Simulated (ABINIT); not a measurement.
# SiRu (P1) in ABINIT: convergence with smearing width

Aim: find how far smearing width must go before the results for SiRu settle, at LDA. This setting moves, with any that are tied to it; all else stays.

Everything below comes from runs of ABINIT 10.8.3 (patched build). Logs are shortened: lines on timing, memory, paths and dates and some standing lists are left out, and cuts for length are marked. The log counts tension as positive stress, the text compression.

### Step 1. The cell of the first run

The typed cell holds 2 atoms: a = 2.916 Å, b = 2.916 Å, c = 2.916 Å, α = 90.00°, β = 90.00°, γ = 90.00°.

The cell comes from a database or a generator and needn't be the stable form of this composition.

The cell isn't the ideal one: atoms moved at random, drawn with an rms of 0.05 Å.

### Step 2. With smearing width 0.272 eV

run.abi

```
# Pseudopotentials
pp_dirpath "./"
pseudos "Ru.hgh, Si.hgh"

# Structure
acell 3*1.0
rprim
     5.5106758377     0.0000000000     0.0000000000
     0.0000000000     5.5106758377     0.0000000000
     0.0000000000     0.0000000000     5.5106758377
ntypat 2
znucl 44 14
natom 2
typat 1 2
xred
    -0.0067620000    -0.0127270000    -0.0075110000
     0.4961870000     0.5127190000     0.5097410000
chkprim 0
chksymtnons 0
tolsym 1.0e-6

# Plane-wave basis
ecut 22.0

# k points
kptopt 1
ngkpt 9 9 9
nshiftk 1
shiftk 0.0 0.0 0.0

# Exchange and correlation
ixc 7

# Bands and occupations
nband 10
occopt 7
tsmear 0.00999582

# SCF cycle
nstep 100
tolvrs 1.0e-10

# Output
iomode 3
prtwf 0
prtden 0
prteig 0
prtebands 0
enunit 1
```

Potentials or basis: HGH LDA.

Run with:

```console
$ abinit run.abi > log 2>&1
```

It took 1.8 min on 1 thread of Intel Xeon Platinum 8259CL at 2.50GHz (Skylake/Cascade Lake), shared host; peak memory 0.1 GiB.

It converged, with:

| Quantity | Value |
| --- | --- |
| Free energy | -555.5434 eV |
| Pressure | -4.4 GPa |
| Largest force | 0.362 eV/Å |
| Band gap on the k mesh | none (metal or under the smearing width) |
| Valence electrons inside the program's atomic spheres | Ru 5.25; Si 1.78 |

### Step 3. With smearing width 0.2 eV

run.abi, as its differences from that of step 2:

```diff
@@ -36,3 +36,3 @@
 occopt 7
-tsmear 0.00999582
+tsmear 0.00734986
```

Potentials or basis: HGH LDA.

Run with:

```console
$ abinit run.abi > log 2>&1
```

Run time: 99 s. Hardware: 1 thread of Intel Xeon Platinum 8259CL at 2.50GHz (Skylake/Cascade Lake), shared host; peak memory 0.1 GiB.

Results (log left out):

| Property | Result |
| --- | --- |
| Free energy | -555.5406 eV |
| Pressure | -4.4 GPa |
| Largest force | 0.364 eV/Å |
| Band gap on the k mesh | none (metal or under the smearing width) |
| Valence electrons inside the program's atomic spheres | Ru 5.25; Si 1.78 |

### Step 4. With smearing width 0.136 eV

run.abi, as its differences from that of step 3:

```diff
@@ -36,3 +36,3 @@
 occopt 7
-tsmear 0.00734986
+tsmear 0.00499791
```

Run with:

```console
$ abinit run.abi > log 2>&1
```

It took 2 min on 1 thread of Intel Xeon Platinum 8259CL at 2.50GHz (Skylake/Cascade Lake), shared host; peak memory 0.1 GiB.

The run converged. Its results:

| Quantity | Value |
| --- | --- |
| Free energy | -555.5386 eV |
| Pressure | -4.4 GPa |
| Largest force | 0.368 eV/Å |
| Band gap on the k mesh | none (metal or under the smearing width) |
| Valence electrons inside the program's atomic spheres | Ru 5.25; Si 1.78 |

### Step 5. With smearing width 0.1 eV

run.abi, as its differences from that of step 4:

```diff
@@ -36,3 +36,3 @@
 occopt 7
-tsmear 0.00499791
+tsmear 0.00367493
```

Run with:

```console
$ abinit run.abi > log 2>&1
```

Run time: 1.9 min. Hardware: 1 thread of Intel Xeon Platinum 8259CL at 2.50GHz (Skylake/Cascade Lake), shared host; peak memory 0.1 GiB.

The run converged. Its results:

- Free energy: -555.5377 eV
- Pressure: -4.3 GPa
- Largest force: 0.369 eV/Å
- Band gap on the k mesh: none (metal or under the smearing width)
- Valence electrons inside the program's atomic spheres: Ru 5.25; Si 1.78

### Step 6. With smearing width 0.05 eV

run.abi, as its differences from that of step 5:

```diff
@@ -36,3 +36,3 @@
 occopt 7
-tsmear 0.00367493
+tsmear 0.00183747
```

Potentials or basis: HGH LDA.

Run with:

```console
$ abinit run.abi > log 2>&1
```

It took 99 s on 1 thread of Intel Xeon Platinum 8259CL at 2.50GHz (Skylake/Cascade Lake), shared host; peak memory 0.1 GiB.

Results (log left out):

```
Free energy                                           : -555.5367 eV
Pressure                                              : -4.3 GPa
Largest force                                         : 0.368 eV/Å
Band gap on the k mesh                                : none (metal or under the smearing width)
Valence electrons inside the program's atomic spheres : Ru 5.25; Si 1.78
```

### Step 7. With smearing width 0.025 eV

run.abi, as its differences from that of step 6:

```diff
@@ -36,3 +36,3 @@
 occopt 7
-tsmear 0.00183747
+tsmear 0.00091873
```

Run with:

```console
$ abinit run.abi > log 2>&1
```

It took 2.1 min on 1 thread of Intel Xeon Platinum 8259CL at 2.50GHz (Skylake/Cascade Lake), shared host; peak memory 0.1 GiB.

It converged, with:

* Free energy: -555.5362 eV
* Pressure: -4.4 GPa
* Largest force: 0.364 eV/Å
* Band gap on the k mesh: none (metal or under the smearing width)
* Valence electrons inside the program's atomic spheres: Ru 5.25; Si 1.78

### Step 8. With smearing width 0.01 eV

run.abi, as its differences from that of step 7:

```diff
@@ -36,3 +36,3 @@
 occopt 7
-tsmear 0.00091873
+tsmear 0.00036749
```

Potentials or basis: HGH LDA.

Run with:

```console
$ abinit run.abi > log 2>&1
```

run.abo:

```text
.Version 10.8.3 of ABINIT
 Symmetries : space group P1 (#  1); Bravais aP (primitive triclinic)
================================================================================
 Values of the parameters that define the memory need of the present run
     intxc =       0    ionmov =       0      iscf =       7    lmnmax =       6
     lnmax =       6     mgfft =      24  mpssoang =       3    mqgrid =    3001
     natom =       2  nloc_mem =       1    nspden =       1   nspinor =       1
    nsppol =       1      nsym =       1    n1xccc =       0    ntypat =       2
    occopt =       7   xclevel =       1
       mpw =         849          nfft =       13824          nkpt =         365
================================================================================
================================================================================

--------------------------------------------------------------------------------
------------- Echo of variables that govern the present computation ------------
--------------------------------------------------------------------------------
 -outvars: echo values of preprocessed input variables --------
            acell      1.0000000000E+00  1.0000000000E+00  1.0000000000E+00 Bohr
              amu      1.01070000E+02  2.80855000E+01
          chkprim           0
      chksymtnons           0
             ecut      2.20000000E+01 Hartree
           enunit           1
                       outvar_i_n : Printing only first  50 k-points.
              ixc           7
                       outvar_i_n : Printing only first  50 k-points.
         kptrlatt        9    0    0      0    9    0      0    0    9
          kptrlen      4.95960825E+01
            natom           2
            nband          10
            ngfft          24      24      24
             nkpt         365
            nstep         100
             nsym           1
           ntypat           2
                       prtocc : prtvol=0, do not print more k-points.
           occopt           7
           prtden           0
        prtebands           0
           prteig           0
            prtwf           0
            rprim      5.5106758377E+00  0.0000000000E+00  0.0000000000E+00
                       0.0000000000E+00  5.5106758377E+00  0.0000000000E+00
                       0.0000000000E+00  0.0000000000E+00  5.5106758377E+00
          spgroup           1
           tolsym      1.00000000E-06
           tolvrs      1.00000000E-10
           tsmear      3.67490000E-04 Hartree
            typat      1  2
                       outvars : Printing only first  50 k-points.
           xangst     -1.9718830948E-02 -3.7113511014E-02 -2.1903007875E-02
                       1.4469428529E+00  1.4951522160E+00  1.4864679985E+00
            xcart     -3.7263190015E-02 -7.0134371386E-02 -4.1390686217E-02
                       2.7343257119E+00  2.8254282048E+00  2.8090174122E+00
             xred     -6.7620000000E-03 -1.2727000000E-02 -7.5110000000E-03
                       4.9618700000E-01  5.1271900000E-01  5.0974100000E-01
            znucl       44.00000   14.00000

================================================================================

 chkinp: Checking input parameters for consistency.

[... 98 lines left out ...]
cartesian_forces: # hartree/bohr
- [  7.20194985E-04,   5.76218481E-03,   3.85968381E-03, ]
- [ -7.20194985E-04,  -5.76218481E-03,  -3.85968381E-03, ]
force_length_stats: {min:   6.97270491E-03, max:   6.97270491E-03, mean:   6.97270491E-03, }
...

 Integrated electronic density in atomic spheres:
 ------------------------------------------------
 Atom  Sphere_radius  Integrated_density
    1        2.00000          5.25362003
    2        2.00000          1.78219071
================================================================================

 ----iterations are completed or convergence reached----

 Mean square residual over all n,k,spin=   10.699E-07; max=  49.996E-05
 reduced coordinates (array xred) for    2 atoms
      -0.006762000000     -0.012727000000     -0.007511000000
       0.496187000000      0.512719000000      0.509741000000
 rms dE/dt=  2.2184E-02; max dE/dt=  3.1735E-02; dE/dt below (all hartree)
    1      -0.003985807696     -0.031772446939     -0.021287882569
    2       0.003951714510      0.031734618298      0.021251050029

 cartesian coordinates (angstrom) at end:
    1     -0.01971883094786    -0.03711351101352    -0.02190300787480
    2      1.44694285293185     1.49515221602413     1.48646799854960

 cartesian forces (hartree/bohr) at end:
    1      0.00072019498513     0.00576218481252     0.00385968380747
    2     -0.00072019498513    -0.00576218481252    -0.00385968380747
 frms,max,avg= 4.0256931E-03 5.7621848E-03   3.093E-06  3.432E-06  3.342E-06 h/b

 cartesian forces (eV/Angstrom) at end:
    1      0.03703391514650     0.29630345644146     0.19847292131935
    2     -0.03703391514650    -0.29630345644146    -0.19847292131935
 frms,max,avg= 2.0700946E-01 2.9630346E-01   1.591E-04  1.765E-04  1.718E-04 e/A
 length scales=  1.000000000000  1.000000000000  1.000000000000 bohr
              =  0.529177210544  0.529177210544  0.529177210544 angstroms
 Fermi (or HOMO) energy (eV) =   7.23247   Average Vxc (eV)= -12.23526
 Eigenvalues (   eV  ) for nkpt= 365  k points:
 kpt#   1, nband= 10, wtk=  0.00137, kpt=  0.0000  0.0000  0.0000 (reduced coord)
  -6.09688    2.05456    2.05726    6.14474    6.17174    6.18738    9.97426    9.97790
   9.99653   17.00412
 prteigrs : prtvol=0 or 1, do not print more k-points.

--- !EnergyTerms
iteration_state     : {dtset: 1, }
comment             : Components of total free energy in Hartree
kinetic             :  1.69993955047113E+01
hartree             :  1.53514778878772E+00
xc                  : -4.68680912794483E+00
Ewald energy        : -2.52400811612391E+01
psp_core            :  3.81301643486727E+00
local_psp           : -7.02849553149801E-01
non_local_psp       : -1.21333889073198E+01
internal            : -2.04155690212873E+01
'-kT*entropy'       : -3.72321855671930E-06
total_energy        : -2.04155727445058E+01
total_energy_eV     : -5.55536035383670E+02
band_energy         :  1.10730105175755E+00
...

 Cartesian components of stress tensor (hartree/bohr^3)
  sigma(1 1)=  1.47673204E-04  sigma(3 2)= -2.94402841E-05
  sigma(2 2)=  1.52222996E-04  sigma(3 1)= -3.69971234E-06
  sigma(3 3)=  1.48687885E-04  sigma(2 1)= -5.33583461E-06

-Cartesian components of stress tensor (GPa)         [Pressure= -4.3993E+00 GPa]
- sigma(1 1)=  4.34469567E+00  sigma(3 2)= -8.66163062E-01
- sigma(2 2)=  4.47855515E+00  sigma(3 1)= -1.08849295E-01
- sigma(3 3)=  4.37454860E+00  sigma(2 1)= -1.56985674E-01

== END DATASET(S) ==============================================================
================================================================================

 -outvars: echo values of variables after computation  --------
            acell      1.0000000000E+00  1.0000000000E+00  1.0000000000E+00 Bohr
           etotal     -2.0415572745E+01
            fcart      7.2019498513E-04  5.7621848125E-03  3.8596838075E-03
                      -7.2019498513E-04 -5.7621848125E-03 -3.8596838075E-03
            rprim      5.5106758377E+00  0.0000000000E+00  0.0000000000E+00
                       0.0000000000E+00  5.5106758377E+00  0.0000000000E+00
                       0.0000000000E+00  0.0000000000E+00  5.5106758377E+00
           strten      1.4767320423E-04  1.5222299560E-04  1.4868788484E-04
                      -2.9440284099E-05 -3.6997123418E-06 -5.3358346138E-06
           xangst     -1.9718830948E-02 -3.7113511014E-02 -2.1903007875E-02
                       1.4469428529E+00  1.4951522160E+00  1.4864679985E+00
             xred     -6.7620000000E-03 -1.2727000000E-02 -7.5110000000E-03
                       4.9618700000E-01  5.1271900000E-01  5.0974100000E-01
 Calculation completed.
```

It took 2.1 min on 1 thread of Intel Xeon Platinum 8259CL at 2.50GHz (Skylake/Cascade Lake), shared host; peak memory 0.1 GiB.

Results:

```
Free energy                                           : -555.5360 eV
Pressure                                              : -4.4 GPa
Largest force                                         : 0.359 eV/Å
Band gap on the k mesh                                : none (metal or under the smearing width)
Valence electrons inside the program's atomic spheres : Ru 5.25; Si 1.78
```

### Step 9. The series at a glance

```tsv
smearing width	energy less the tightest run, at zero smearing (meV/atom)	pressure (GPa)	largest force (eV/Å)	SCF cycles	CPU time (s)	peak memory (GiB)
0.272 eV	-0.69	-4.41	0.362	11	110	0.1
0.2 eV	-0.51	-4.38	0.364	11	99	0.1
0.136 eV	-0.38	-4.36	0.368	11	120	0.1
0.1 eV	-0.31	-4.34	0.369	11	110	0.1
0.05 eV	-0.11	-4.34	0.368	11	99	0.1
0.025 eV	-0.03	-4.37	0.364	12	120	0.1
0.01 eV	0.00	-4.40	0.359	12	130	0.1
```

Against the tightest run, the energy stays within 1 meV/atom from 0.272 eV on; the pressure stays within 0.1 GPa from 0.272 eV on. Not settled before the last step: the largest force (to 0.005 eV/Å). Narrower smearing needs a denser k mesh, so at a fixed mesh the narrowest width isn't the most accurate. The tightest run that finished is the yardstick and may itself not be fully converged.

Caveats: HGH potentials are hard and often keep d shells in the core, so these values are rough.
